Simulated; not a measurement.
## RbYS2, one cell by several methods

```
CELL_PARAMETERS angstrom
2.02220 1.16752 7.60890
-2.02220 1.16752 7.60890
0.00000 -2.33504 7.60890
ATOMIC_POSITIONS crystal
Rb 0.00000 0.00000 0.00000
Y 0.50000 0.50000 0.50000
S 0.23090 0.23090 0.23090
S 0.76910 0.76910 0.76910
```

Atom numbers follow the list: Rb1, Y2, S3, S4.

The structure is an experimental refinement, used without relaxation.

Levels of theory: DFT, PBE, PAW with the program's default frozen-core files, scalar-relativistic; DFT, PBE, all-electron PAW with datasets made for the crystal, scalar-relativistic; DFT, PBE, all-electron LAPW, scalar-relativistic.

For PAW: a Γ-centred 8×8×8 k mesh, Fermi–Dirac smearing of 0.01 eV, cutoff 420 eV, no spin polarisation. The crystal-made all-electron datasets (AE datasets) take a cutoff of 220 eV at this cell. LAPW targets a basis error of 0.5 meV/atom. The runs share mesh, smearing and spin set-up. Plane-wave (PAW) pressures include the program's estimate of the Pulay term.

Stress and pressure are positive in compression.

No spin–orbit coupling: at heavy atoms the gradients can be off by tens of per cent for that reason.

Levels count from the top of the valence band.

```
                             quantity     PAW  AE datasets    LAPW
                       pressure (GPa)    1.34         1.35    1.34
                force on S3, z (eV/Å)   0.078        0.078   0.078
                        band gap (eV)   2.306        2.307   2.307
       highest filled level at F (eV)  -0.652       -0.652  -0.652
         lowest empty level at F (eV)   2.306        2.307   2.307
       highest filled level at T (eV)  -0.098       -0.098  -0.098
         lowest empty level at T (eV)   3.566        3.567   3.567
      highest filled level at H2 (eV)  -1.077       -1.076  -1.076
        lowest empty level at H2 (eV)   3.656        3.657   3.657
field gradient Vzz at Rb1 (10²¹ V/m²)       ?            ?       –
 field gradient Vzz at Y2 (10²¹ V/m²)    2.30         2.27       –
 field gradient Vzz at S3 (10²¹ V/m²)   -0.05        -0.05       –
```

(1) Give the missing entry: row "field gradient Vzz at Rb1 (10²¹ V/m²)", column "PAW".

(2) Give the missing entry: row "field gradient Vzz at Rb1 (10²¹ V/m²)", column "AE datasets".

## Answers

(1) -6.58.

(2) -6.48.

Cost: 3 timed runs behind this (inputs of 4 atoms) needed 25 to 53 s of wall time each, on one thread (processor not recorded). The program was a development build.
